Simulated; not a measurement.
## Generalised stacking fault in SiO₂

The calculation used DFT r2SCAN, scalar-relativistic, plane waves, PAW. Cutoff 500 eV, Γ-centred 5×5×2 k-points, Gaussian smearing of 0.05 eV. No spin polarisation. Energies are free energies at this smearing, counted from the undisturbed cell; pressure is positive in compression.

The starting cell (relaxed at this level):

```
CELL_PARAMETERS angstrom
0.00000 4.92180 0.00000
-4.26245 2.46090 0.00000
-0.00001 0.00000 10.83368
ATOMIC_POSITIONS crystal
Si 0.00010 0.53090 0.58333
Si 0.00010 0.53090 0.08333
Si 0.46921 0.00000 0.75000
Si 0.46921 0.00000 0.25000
Si 0.53100 0.46910 0.91667
Si 0.53100 0.46910 0.41667
O 0.58688 0.14442 0.85763
O 0.58688 0.14442 0.35763
O 0.41331 0.73121 0.80904
O 0.41331 0.73121 0.30904
O 0.14452 0.26879 0.69096
O 0.14452 0.26879 0.19096
O 0.26894 0.58674 0.52430
O 0.26894 0.58674 0.02430
O 0.73131 0.85558 0.64237
O 0.73131 0.85558 0.14237
O 0.85567 0.41326 0.97570
O 0.85567 0.41326 0.47570
```

The cut lies on the cell's a–b face, a (0 0 1) plane (indices in the standard cell, whose axes needn't be the Cartesian ones shown) of area 20.98 Å², between layers 0.53 Å apart. Vector c is tilted by f times 1·a + 0·b (length 4.922 Å) with the atoms' Cartesian places fixed: one unrelaxed fault a cell.

```csv
f,γ (mJ/m²),"shear traction, the slope of γ along the slip (GPa)",gap on the mesh (eV)
0.0000,0,0.0,6.61
0.1000,3057,116.6,5.14
0.2000,9483,111.5,1.23
0.3000,11172,-15.1,3.05
0.4000,14100,149.3,3.79
```

By symmetry 0.6000 repeats 0.4000, 0.8000 repeats 0.2000 in energy, with the opposite slope along the path.

Cost: 5 of the runs behind this (r2SCAN single point; inputs of 18 atoms) needed 36 to 61 s of wall time each (median 40 s), on 2 threads of AMD EPYC 7R43 (Zen 3) or Arm Neoverse N1. Launch command: `dft run input.yaml --threads 2 --pin off --max-ram 5120MiB --backend cpu --events-out ev --progress --plain --runs-dir out`. The hosts were shared with other jobs. The program was a development build.
